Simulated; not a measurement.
# HgS: equation of state with CAM-B3LYP

Crystal: HgS.

```
Hg S
1.0
     0.00000    2.92585    2.92585
     2.92585    0.00000    2.92585
     2.92585    2.92585    0.00000
Hg S
1 1
Direct
  0.00000 0.00000 0.00000
  0.75000 0.75000 0.75000
```

Measurements of this composition are mostly on another form, of space group No. 152.

| Quantity | Value |
| --- | --- |
| Program | unnamed code |
| Task | equation of state |
| Functional | CAM-B3LYP |
| Potentials or basis | built-in PAW |
| Cutoff | 420 eV |
| Density cutoff | 1680 eV |
| k mesh | 4 × 4 × 4 |
| Occupations | fermi-dirac, width 0.05 eV |
| Spin | no spin polarisation |

The equilibrium volume is 26.27 Å³/atom and the bulk modulus is 62 GPa. The pressure derivative of the bulk modulus is 4.6.

Energy against volume, from the lowest point:
| volume (Å³/atom) | energy (meV/atom) |
| --- | --- |
| 23.544 | 66.84 |
| 24.045 | 42.68 |
| 24.546 | 24.46 |
| 25.047 | 11.66 |
| 25.548 | 3.63 |
| 26.049 | 0.00 |
| 26.550 | 0.17 |

All runs of the series together: 66 s on 2 threads of INTEL(R) XEON(R) PLATINUM 8581C CPU @ 2.10GHz (Emerald Rapids) (shared host).

Caveat: the k mesh is coarse (spacing up to 0.46 Å⁻¹), so the values aren't converged, least of all with exact exchange; the potentials were made for another functional, which shifts forces and pressure. Zero-point motion and thermal expansion aren't in these numbers.
